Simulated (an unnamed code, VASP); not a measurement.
One calculation of MgB2, two programs

Contents of INCAR:

```
ALGO     = Normal         # electronic algorithm
EDIFF    = 1E-7           # SCF threshold, eV
ENCUT    = 520            # plane-wave cutoff, eV
GGA      = PS             # functional
ISIF     = 2              # what is computed and relaxed
ISMEAR   = 0              # smearing method
LASPH    = True           # aspherical terms in the spheres
LCHARG   = False          # write CHGCAR
LREAL    = False          # projectors in reciprocal space
LWAVE    = False          # write WAVECAR
NBANDS   = 11             # bands
NELM     = 80             # most SCF steps
PREC     = Accurate       # precision mode
SIGMA    = 0.1            # smearing width, eV
```

The input KPOINTS:

```
k-points
0
Gamma
  12 14 10
```

POSCAR

```
MgB2
1.0
    3.1429678688      0.1851000424      0.0000000000
   -1.4111825955      2.6351909953      0.0000000000
    0.0000000000      0.0000000000      3.6170641000
Mg B
1 2
Direct
    0.0000000000      0.0000000000      0.0003319601
    0.4014247924      0.6924203972      0.4998340200
    0.5985752076      0.3075796028      0.4998340200
```

Input for the unnamed code:

```yaml
crystal:
  lattice:
    - [3.1429678688, 0.1851000424, 0.0]
    - [-1.4111825955, 2.6351909953, 0.0]
    - [0.0, 0.0, 3.6170641]
  atoms:
    - { symbol: Mg, position: [0.0, 0.0, 0.0003319601] }
    - { symbol: B, position: [0.4014247924, 0.6924203972, 0.49983402] }
    - { symbol: B, position: [0.5985752076, 0.3075796028, 0.49983402] }
basis:
  ecutwfc: 420
kpoints:
  mp_grid: { grid: [12, 14, 10] }
hamiltonian:
  xc: pbesol
scf:
  occupations: { method: gaussian, width: 0.1 }
output:
  forces: true
  stress: true
  eigenvalues: true
```

Alike in both runs: task single point; functional PBEsol; k mesh 12 × 14 × 10; occupations gaussian, width 0.1 eV; no spin polarisation.

|  | VASP | unnamed code |
| --- | --- | --- |
| version | VASP 6.6.1 | unnamed code |
| potentials or method | VASP PAW PBE potentials, release 64 (Mg, B) | scalar-relativistic, plane waves, PAW |
| plane-wave cutoff (eV) | 520 | 420 |
| valence electrons in the cell | 8 | 16 |

```tsv
	VASP	unnamed code	unnamed code less VASP
gap on the k mesh at the Fermi level (eV)	none	none	-
pressure (GPa)	2.4	2.4	+0.03
largest component of the traceless stress (GPa)	20.56	20.37	-0.193
rms of the force components (eV/Å)	1.501	1.488	-0.0131
```

Atom by atom the forces differ by 0.013 eV/Å (rms over components). A gap of «none» marks a metal or a gap that the smearing closes. The two sets of potentials don't hold the same shells in valence.

Caveats: the PAW data sets were made with another functional, which shifts forces and pressure a little (VASP).

Run times:

- unnamed code: 26 s of wall time on 1 thread (processor not recorded), started by `dft run input.yaml --threads 1 --pin off --max-ram 1331MiB --backend cpu --events-out ev --progress --plain --runs-dir out`.

Each run was timed once on a host shared with other jobs, which can slow it. A run may also have computed things that aren't shown. The unnamed code was a development build. These times show the scale of the cost.
